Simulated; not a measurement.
SiC (Moissanite 3C):

```xyz
2
Lattice="0.0000 2.1790 2.1790 2.1790 0.0000 2.1790 2.1790 2.1790 0.0000" Properties=species:S:1:pos:R:3 pbc="T T T"
Si    0.0000    0.0000    0.0000
C     3.2685    3.2685    3.2685
```

Base run:

* Program: an electronic-structure code
* Functional: HSE06
* Potentials or basis: all-electron PAW datasets made for the crystal
* Cutoff: 430 eV (chosen from the basis error)
* k mesh: 8 × 8 × 8
* Occupations: fermi-dirac, width 0.05 eV
* Spin: no spin polarisation

Its results: band gap on the k mesh 2.23 eV, indirect (least direct gap 5.72 eV); pressure -1.5 GPa.

Q: The run is repeated on the same cell with these changes: functional from HSE06 to PBE0. What comes out?

A: Band gap on the k mesh 2.95 eV, indirect (least direct gap 6.45 eV); pressure -1.6 GPa.

A k mesh can miss the band edges.

Of two timed runs behind this (inputs of 2 atoms), the shorter took 6.3 min of wall time and the longer 6.4 min, on one thread of Intel Xeon Platinum 8259CL (Skylake/Cascade Lake). The hosts were shared, and the program was a development build.
